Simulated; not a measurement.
Sb2Au:

```
Au Sb
1.0
     0.00000    3.32800    3.32800
     3.32800    0.00000    3.32800
     3.32800    3.32800    0.00000
Au Sb
1 2
Direct
  0.00000 0.00000 0.00000
  0.75000 0.75000 0.75000
  0.25000 0.25000 0.25000
```

```yaml
Program: an electronic-structure code
Task: relaxation of cell and atoms
Functional: RPBE
Potentials_or_basis: built-in PAW
Cutoff: "420 eV (not typed: the program's choice for these potentials)"
k_mesh: 7 × 7 × 7
Occupations: fermi-dirac, width 0.05 eV
Spin: no spin polarisation
```

At the start: volume 24.57 Å³/atom.

**Question.** Where does the relaxation end?

**Answer.** It ends after 5 steps and the volume is 27.87 Å³/atom (+13.4 %); space group Fm-3m (No. 225, to 0.05 Å).

Step by step:
| step | energy change (eV) | largest force (eV/Å) | volume (Å³) |
| --- | --- | --- | --- |
| 1 | 0.0000 | 0.0000 | 73.72 |
| 2 | -0.2984 | 0.0000 | 85.03 |
| 3 | -0.3034 | 0.0000 | 83.91 |
| 4 | -0.3037 | 0.0000 | 83.60 |
| 5 | -0.3057 | 0.0000 | 83.60 |

Final structure:
```cif
data_structure
_symmetry_space_group_name_H-M 'P 1'
_symmetry_Int_Tables_number 1
_cell_length_a 4.9080
_cell_length_b 4.9080
_cell_length_c 4.9080
_cell_angle_alpha 60.000
_cell_angle_beta 60.000
_cell_angle_gamma 60.000
_cell_volume 83.60
loop_
_atom_site_label
_atom_site_type_symbol
_atom_site_fract_x
_atom_site_fract_y
_atom_site_fract_z
_atom_site_occupancy
Au1 Au 0.00000 0.00000 0.00000 1
Sb1 Sb 0.75000 0.75000 0.75000 1
Sb2 Sb 0.25000 0.25000 0.25000 1
```

Caveat: the plane-wave basis is chosen anew once the cell has moved, so the energies of steps on either side of that aren't comparable; the PAW data sets come from PBE, with cores solved anew for the run's functional, which leaves a small shift of forces and pressure.

Run time: the RPBE cell relaxation behind this (3 atoms in its input) took 7.1 s of wall time on 2 threads of Arm Neoverse V2, with a peak memory of 0.38 GiB. The command was `dft run input.yaml --threads 2 --pin off --max-ram 5632MiB --backend cpu --events-out ev --progress --plain --runs-dir out`. The host was shared, and the program was a development build.
